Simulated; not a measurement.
Electric field gradients in RbHSeO₄

The cell is a computed structure from the Materials Project (it need not be an observed phase).

```xyz
21
Lattice="4.5929 0.0000 0.0000 0.0711 7.4995 0.0000 2.1789 3.7228 9.5971" Properties=species:S:1:pos:R:3 pbc="T T T"
Rb    0.0467    3.8177    0.0043
Rb    4.1035    3.0989    6.4298
Rb    2.7259    6.8448    3.1624
H     2.5240    0.9729    0.0731
H     2.1772    5.9068    6.5759
H     4.6369    2.1611    3.0325
Se    2.2915   11.2079    9.5692
Se    4.7022    6.9156    6.3805
Se    2.1186    3.1692    3.2154
O     3.4007    4.7159    8.9903
O     3.4143    1.0533    0.5984
O     6.2604   10.2989    8.3673
O     0.5854    6.5957    1.2538
O     3.5079    5.9004    5.8490
O     3.3047    2.1459    3.7504
O     5.3843    7.7259    5.1424
O     1.4446    3.9903    4.4509
O     5.8863    5.8590    7.0978
O     0.9266    2.1167    2.5065
O     4.2082    7.8660    7.6103
O     2.6186    4.1098    1.9804
```

Atoms are numbered from 1 in the order listed; like atoms form one site, named after its first atom.

The numbers come from a DFT calculation (r2SCAN, plane waves and PAW, scalar-relativistic, 500 eV cutoff, Γ-centred 5×3×2 k-points, Fermi–Dirac smearing 0.02 eV).

C_Q = eQV_zz/h, which is 24.18 MHz for Q = 1 b and V_zz = 10²¹ V/m²; η = (V_xx − V_yy)/V_zz. ν_Q = 3|C_Q|/[2I(2I − 1)].

Rb-85: I = 5/2, Q = 276.0 mb; 2H: I = 1, Q = 2.858 mb; 17O: I = 5/2, Q = -25.58 mb. Q values from Pyykkö, Mol. Phys. 116, 1328 (2018).

Q: What field gradients does the calculation give at each kind of site?

A: 

```csv
site,atoms (order as listed),first shell,C_Q (MHz),η,ν_Q (MHz)
Rb1,1,10 O at 2.83–3.30 Å,21.5,0.90,3.22
Rb2,2,10 O at 2.86–3.43 Å,16.9,0.92,2.53
Rb3,3,10 O at 2.88–3.43 Å,-15.9,0.64,2.39
H4,4,1 O at 1.04 Å; also 1 O at 1.47 Å,0.129,0.15,0.193
H5,5,1 O at 1.03 Å; also 1 O at 1.52 Å,0.143,0.17,0.214
H6,6,1 O at 1.03 Å; also 1 O at 1.51 Å,0.141,0.17,0.212
O10,10,"1 Se at 1.66 Å; also 1 H at 1.47 Å, 2 Rb at 3.11–3.12 Å",-10.9,0.12,1.64
O11,11,"1 H at 1.04 Å, 1 Se at 1.74 Å, angle 112°; also 2 Rb at 3.08–3.17 Å",-9.46,0.77,1.42
O12,12,1 Se at 1.63 Å; also 3 Rb at 2.86–3.18 Å,-11.2,0.11,1.68
O13,13,1 Se at 1.63 Å; also 3 Rb at 2.88–3.12 Å,-11.2,0.05,1.68
O14,14,"1 Se at 1.66 Å; also 1 H at 1.52 Å, 2 Rb at 2.92–2.95 Å",-10.9,0.10,1.63
O15,15,"1 Se at 1.66 Å; also 1 H at 1.51 Å, 2 Rb at 2.93–2.95 Å",-10.8,0.10,1.63
O16,16,1 Se at 1.63 Å; also 1 Rb at 2.90 Å,-11.2,0.07,1.69
O17,17,1 Se at 1.63 Å; also 1 Rb at 2.91 Å,-11.2,0.07,1.68
O18,18,"1 H at 1.03 Å, 1 Se at 1.74 Å, angle 110°; also 1 Rb at 3.16 Å",-9.29,0.85,1.39
O19,19,"1 H at 1.03 Å, 1 Se at 1.74 Å, angle 111°; also 2 Rb at 3.15–3.33 Å",-9.31,0.84,1.40
O20,20,1 Se at 1.63 Å; also 3 Rb at 2.83–3.30 Å,-11.1,0.06,1.67
O21,21,1 Se at 1.63 Å; also 3 Rb at 2.84–3.26 Å,-11.1,0.07,1.67
```

At O10, O12, O13, O14, O15 and O16 and others V_zz points along its bond to Se (within 2°) in each case. At H4, H5 and H6 V_zz points along its bond to O (within 2°) in each case.

Se has no stable isotope with a ground-state quadrupole moment in the table, so these sites are left out.

The largest force is 0.4 eV/Å, so the atoms aren't at the calculated equilibrium and relaxing them would move these values. Without spin–orbit coupling (the program notes it for Rb) the gradients can shift by some per cent, and by up to a factor of two, as the program warns.

The run took 2.7 min of wall time (2.7 min of CPU time) and 1.3 GiB at its peak, on 1 thread of Arm Neoverse V2 (aarch64; 8 cores open to the job, memory cap 2.5 GiB, no GPU), a shared host with a load of 0.6 a core.
